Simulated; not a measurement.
A plane-wave DFT run (scalar-relativistic PAW potentials unless the input names others): input and command.

```yaml
crystal:
  lattice:
    - [-4.1053305959, 0.0, -4.1053305959]
    - [0.0, -4.1053305959, -4.1053305959]
    - [-4.1053305959, -4.1053305959, 0.0]
  atoms:
    - { symbol: Sc, position: [0.5, 0.5, 0.5] }
    - { symbol: Sc, position: [1.0, 0.0, 1.0] }
    - { symbol: Al, position: [0.5073075723, -0.0073075723, -0.0073075723] }
    - { symbol: Al, position: [-0.0073075723, 0.5073075723, 0.5073075723] }
    - { symbol: Al, position: [0.4963462139, 0.0036537861, 0.4963462139] }
    - { symbol: Al, position: [0.0036537861, 0.4963462139, 0.0036537861] }
    - { symbol: Al, position: [0.0036537861, 0.0036537861, 0.4963462139] }
    - { symbol: Al, position: [0.4963462139, 0.4963462139, 0.0036537861] }
basis:
  ecutwfc: 420
kpoints:
  mp_grid: { grid: [10, 10, 10] }
hamiltonian:
  xc: pbe
  hubbard: { sites: [{ species: Sc, l: d, u_eff: 20.0 }] }
scf:
  occupations: { method: gaussian, width: 0.15 }
  max_iter: 60
output:
  forces: true
  eigenvalues: true
  stress: true
```

```bash
dft run input.yaml --threads 2 --pin off --max-ram 5120MiB --backend cpu --events-out ev --progress --plain --runs-dir out
```

Abridged log:
```
Basis set: ecut = 420 eV, 2733 PW (Γ), exchange–correlation on 80×80×80 points (8 copies of the dense FFT grid, shifted against one another)
Bands: 28, of which v1, the nominal top of the filled ones, is band 20 counted from 1 (19 counted from 0)
Symmetry: 16 space group operations
k-points: 102 of 1000
SCF iter   1: F=—  HF=-7481.174491 eV  |F-HF|=—  |Δ(HF+E_count)|=         —  Δρ=5.54e-2  dr2=9.24e0  ethr=3.10e-3  ⟨swp⟩=8.8  Hψ=16513  notcnv=0  defer=1
SCF iter   2: F=—  HF=-7479.013731 eV  |F-HF|=—  |Δ(HF+E_count)|=    2.16e0  Δρ=3.58e-2  dr2=4.10e0  ethr=3.10e-3  ⟨swp⟩=2.0  Hψ=6167  notcnv=0  defer=176
SCF iter   3: F=—  HF=-7477.116436 eV  |F-HF|=—  |Δ(HF+E_count)|=    1.90e0  Δρ=7.83e-3  dr2=1.34e-1  ethr=3.10e-3  ⟨swp⟩=3.2  Hψ=7041  notcnv=0  defer=176
SCF iter   4: F=—  HF=-7477.069753 eV  |F-HF|=—  |Δ(HF+E_count)|=   4.67e-2  Δρ=1.02e-3  dr2=1.01e-3  ethr=3.35e-4  ⟨swp⟩=3.2  Hψ=6065  notcnv=0  defer=176
SCF iter   5: F=—  HF=-7477.071686 eV  |F-HF|=—  |Δ(HF+E_count)|=   1.93e-3  Δρ=1.87e-4  dr2=5.50e-5  ethr=2.51e-6  ⟨swp⟩=3.0  Hψ=5517  notcnv=0  defer=176
SCF iter   6: F=—  HF=-7477.071684 eV  |F-HF|=—  |Δ(HF+E_count)|=   1.31e-6  Δρ=2.78e-5  dr2=1.78e-6  ethr=1.38e-7  ⟨swp⟩=2.1  Hψ=4198  notcnv=0  defer=176
SCF iter   7: F=-7477.071684 eV  HF=-7477.071684 eV  |F-HF|=2.92e-8  |Δ(HF+E_count)|=   5.07e-7  Δρ=5.97e-6  dr2=5.39e-8  ethr=2.50e-10  ⟨swp⟩=17.1  Hψ=20773  notcnv=0
SCF 1 converged in 7 iterations: F = -7477.071684 eV  dr2 = 5.39e-8
SCF converged after 7 iterations
Free energy (F): -7477.071684 eV
Harris-Foulkes:  -7477.071684 eV  (|F-HF|=2.92e-8)
Internal energy: -7477.021453 eV  (E = F + TS)
E sigma→0 (E₀):  -7477.046568 eV
Entropy (-TS):   -0.050231 eV (-6.279 meV/atom)
Fermi energy:    10.770245 eV
--- Forces (eV/Å), atoms counted from 1 ---
  atom   1  Sc     0.00000000     0.00000000     0.00000000
  atom   2  Sc     0.00000000     0.00000000     0.00000000
  atom   3  Al     0.00000000     0.05765630     0.00000000
  atom   4  Al     0.00000000    -0.05765630     0.00000000
  atom   5  Al     0.02794483     0.00000000     0.00000000
  atom   6  Al    -0.02794483     0.00000000     0.00000000
  atom   7  Al     0.00000000     0.00000000    -0.02794483
  atom   8  Al     0.00000000     0.00000000     0.02794483
--- Stress (GPa, compression-positive) ---
       29.633297       0.000000       0.000000
        0.000000      29.695786       0.000000
        0.000000       0.000000      29.633297
  P = ⅓ Tr σ = 29.6541 GPa (296.541 kbar)
Occupation matrices written to <dir>
```

Question: Find the fault.

Answer: The fault is an enormous or negative U (hamiltonian.hubbard: not typed → {"sites": [{"species": "Sc", "l": "d", "u_eff": 20.0}]}, the first being the value of the sound run). Setting it back cures it. The run converged all the same, with an energy at zero smearing 2.9 eV/atom above the reference's (the Hamiltonian itself differs), pressure 29.65 GPa, largest force 0.058 eV/Å, no gap on the mesh, so convergence alone doesn't show that an input is right. A reference run from the same start on usual settings converged with pressure 0.06 GPa, largest force 0.123 eV/Å, no gap on the mesh.

It took 6.3 s on 2 threads of AMD EPYC 9R45 96-Core Processor (Zen 5), with other jobs on the host, peak memory 0.99 GiB.